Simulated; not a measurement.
## Ca2NiN2 under changes of volume

One of the cells (15.560 Å³/atom); the others are scaled copies at fixed shape and fractional positions:

```
Ni Ca N
1.0
    -1.78603    1.78603    6.09727
     1.78603   -1.78603    6.09727
     1.78603    1.78603   -6.09727
Ni Ca N
1 2 2
Direct
  0.00000 0.00000 0.00000
  0.65319 0.65319 0.00000
  0.34681 0.34681 0.00000
  0.85669 0.85669 0.00000
  0.14331 0.14331 0.00000
```

| Quantity | Value |
| --- | --- |
| Program | unnamed code |
| Functional | PBE |
| Potentials or basis | built-in PAW |
| Cutoff | 420 eV (not typed: the program's choice for these potentials) |
| k mesh | 10 × 10 × 10 |
| Occupations | fermi-dirac, width 0.05 eV |
| Spin | collinear spin, ferromagnetic start |
| Starting moments | [1.0, 0.0, 0.0, 0.0, 0.0] μB |

```tsv
volume (Å³/atom)	energy over the lowest point (meV/atom)	pressure (GPa)	moment (μB per cell)	largest force (eV/Å)
14.626	21.99	7.5	1.82	1.107
14.937	9.95	4.8	1.84	0.855
15.249	?	?	?	?
15.560	0.00	0.3	1.88	0.408
15.871	1.19	-1.6	1.90	0.209
16.182	5.92	-3.3	1.91	0.055
16.493	13.90	-4.9	1.92	0.145
```

Task: What does the run at 15.249 Å³/atom give?

Result: Energy over the lowest point 2.78 meV/atom; pressure 2.5 GPa; moment 1.87 μB per cell; largest force 0.623 eV/Å.

Worked out: A Birch-Murnaghan fit of order 3 (a polynomial in V^(-2/3)) to the other rows has its minimum at 15.62 Å³/atom with B0 = V·E''(V) = 100 GPa and B' = 4.2 at fixed shape and positions, which overstates the stiffness. It gives 2.77 meV/atom at 15.249 Å³/atom, against the run's 2.78, and -dE/dV = 2.5 GPa, against 2.5. A straight line through the other rows of the moment, of slope 0.0553 μB per Å³/atom, gives 1.86 μB, against the run's 1.87.

Energies are extrapolated to zero smearing.

Caveats: a cell with one magnetic atom can't hold antiferromagnetic order, which such compounds often take; forces of over 1 eV/Å show positions far from the minimum, so gaps and moduli don't describe the material at rest (some runs).

Time and hardware: 7 timed runs behind this (PBE single point; inputs of 5 atoms) needed 19 to 30 s of wall time each (median 23 s), on 2 threads of Intel Xeon at 2.7 GHz. Launch command: `dft run input.yaml --threads 2 --pin off --max-ram 5120MiB --backend cpu --events-out ev --progress --plain --runs-dir out`. The hosts were shared with other jobs. The program was a development build.
